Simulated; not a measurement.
## GaAs under changes of volume

One of the cells (22.742 Å³/atom); the others are scaled copies at fixed shape and fractional positions:

```xyz
4
Lattice="3.9936 0.0000 0.0000 -1.9968 3.4586 0.0000 0.0000 0.0000 6.5861" Properties=species:S:1:pos:R:3 pbc="T T T"
As    1.9968    1.1529    5.7564
As    0.0000    2.3057    2.4633
Ga    1.9968    1.1529    3.2929
Ga    0.0000    2.3057    6.5860
```

Measurements of this composition are mostly on another form, of space group No. 216.

| Item | Value |
| --- | --- |
| Program | unnamed code |
| Functional | PBE-PBEsol |
| Potentials or basis | all-electron LAPW, scalar-relativistic |
| Cutoff | 315 eV (chosen from the basis error) |
| Basis error allowed | 0.001 eV/atom |
| k mesh | 8 × 8 × 4 |
| Occupations | cold, width 0.1 eV |
| Spin | collinear spin, random start |
| Starting moments | [-0.57, -0.48, 0.0, 0.0] μB |

| volume (Å³/atom) | energy over the lowest point (meV/atom) | pressure (GPa) | gap on the mesh (eV) | largest force (eV/Å) |
| --- | --- | --- | --- | --- |
| 21.377 | ? | ? | ? | ? |
| 21.832 | 40.02 | 6.7 | 0.73 | 0.031 |
| 22.287 | 23.55 | 4.9 | 0.57 | 0.023 |
| 22.742 | 11.77 | 3.4 | 0.41 | 0.016 |
| 23.197 | 4.24 | 2.0 | 0.27 | 0.009 |
| 23.652 | 0.47 | 0.7 | 0.13 | 0.004 |
| 24.106 | 0.00 | -0.4 | none | 0.002 |

Problem. What does the run at 21.377 Å³/atom give?

Solution. Energy over the lowest point 61.75 meV/atom; pressure 8.6 GPa; gap on the mesh 0.85 eV; largest force 0.039 eV/Å.

Worked out: A Birch-Murnaghan fit of order 3 (a polynomial in V^(-2/3)) to the other rows has its minimum at 23.94 Å³/atom with B0 = V·E''(V) = 57 GPa and B' = 5.1 at fixed shape and positions, which overstates the stiffness. It gives 61.84 meV/atom at 21.377 Å³/atom, against the run's 61.75, and -dE/dV = 8.7 GPa, against 8.6.

Energies are extrapolated to zero smearing.

Caveats: the starting moments weren't kept.

A mesh can miss the band edges. Spin-orbit coupling on As, Ga is left out.

A gap of «none» marks a metal or a gap under the smearing width.

Cost: 7 timed runs behind this (PBE-PBEsol single point; inputs of 4 atoms) needed 80 s to 2.1 min of wall time each (median 95 s), on 2 threads of Intel Xeon 6975P-C (Granite Rapids). Launch command: `dft run input.yaml --threads 2 --pin off --max-ram 6144MiB --backend cpu --events-out ev --progress --plain --runs-dir out`. The hosts were shared, so the times are rough. The program was a development build.
